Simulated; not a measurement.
**What DFT gives for HfPt**

```
Hf Pt
1.0
     3.23591    0.00000    0.00000
     0.00000    3.23591    0.00000
     0.00000    0.00000    3.23591
Hf Pt
1 1
Cartesian
  0.0000 0.0000 0.0000
  1.6180 1.6180 1.6180
```

Method: PBE, no spin polarisation; PAW, plane waves to 420 eV, 10×10×10 Γ-centred mesh, fermi-dirac occupations (width 0.0708 eV), atoms fixed.

Charges: Bader charges in e: Hf +1.63, Pt -1.63. In the mean Hf gives up most and Pt takes most.
Formation energy: -0.86 eV an atom against the elements' usual phases (free molecules for gases, crystals otherwise, with no correction for O₂ or N₂), so it is bound against them; other compounds may still compete. Relaxing would lower it.
Electronic structure: It is a metal, with about 1.5 states/eV a cell as the mean within 0.25 eV of the Fermi level, mostly Hf d (62 %) and Pt d (23 %).
Stress: The pressure is 19.5 GPa (compression positive), so with the atoms held at these fractions the cell would first expand.
Contacts: Hf–Pt at 2.80 Å: least valence density 0.33 e/Å³ and ELF 0.24 there. Hf–Hf at 3.24 Å: least valence density 0.17 e/Å³ and ELF 0.19 there. Pt–Pt at 3.24 Å: least valence density 0.24 e/Å³ and ELF 0.27 there. These are pseudo-fields; inside the PAW spheres they differ from the all-electron ones.

Origin: a database entry at a rescaled volume. Caveats: atoms or cell far from equilibrium.

Run time: the run behind this (2 atoms in its input) took 15 s on one thread (processor not recorded). The program was a development build.
